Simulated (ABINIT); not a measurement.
Crystal: MnPd.

```
Pd Mn
1.0
     2.87700    0.00000    0.00000
     0.00000    2.87700    0.00000
     0.00000    0.00000    3.58500
Pd Mn
1 1
Direct
  0.50000 0.50000 0.50000
  0.00000 0.00000 0.00000
```

Base run:

- Program: ABINIT 10.8.3 (patched build)
- Functional: LDA
- Potentials or basis: JTH PAW PBE v2.0
- Cutoff: 844 eV
- k mesh: 7 × 7 × 6
- Occupations: fermi-dirac, width 0.05 eV
- Spin: collinear spin, ferromagnetic start
- Starting moments: [0.0, 4.0] μB

Its results: band gap on the k mesh none (metal or under the smearing width); pressure -9.6 GPa; net moment 4.38 μB per cell; site moments Pd +0.38; Mn +3.74 μB.

Task: After a change of settings the same cell gave: band gap on the k mesh none (metal or under the smearing width); pressure 3.2 GPa; net moment 4.39 μB per cell; site moments Pd +0.35; Mn +3.80 μB. Which change was it?
A. functional from LDA to AM05
B. functional from LDA to BLYP
C. functional from LDA to PBEsol
D. functional from LDA to PBE

Result: D.

PBE binds less tightly than LDA, so the same cell stands under more pressure.

Caveats: the PAW data sets were made with another functional, which shifts forces and pressure a little (some runs).

Cost: 7 timed runs behind this (inputs of 2 atoms) took 2 to 2.9 min of wall time each (median 2.1 min), on one thread of Intel Xeon 6975P-C (Granite Rapids). Among them: LDA single point, 2 min; PBEsol single point, 2 min; BLYP single point, 2.6 min; AM05 single point, 2.9 min. The times give a sense of scale, and aren't a controlled comparison. The hosts were shared with other jobs.
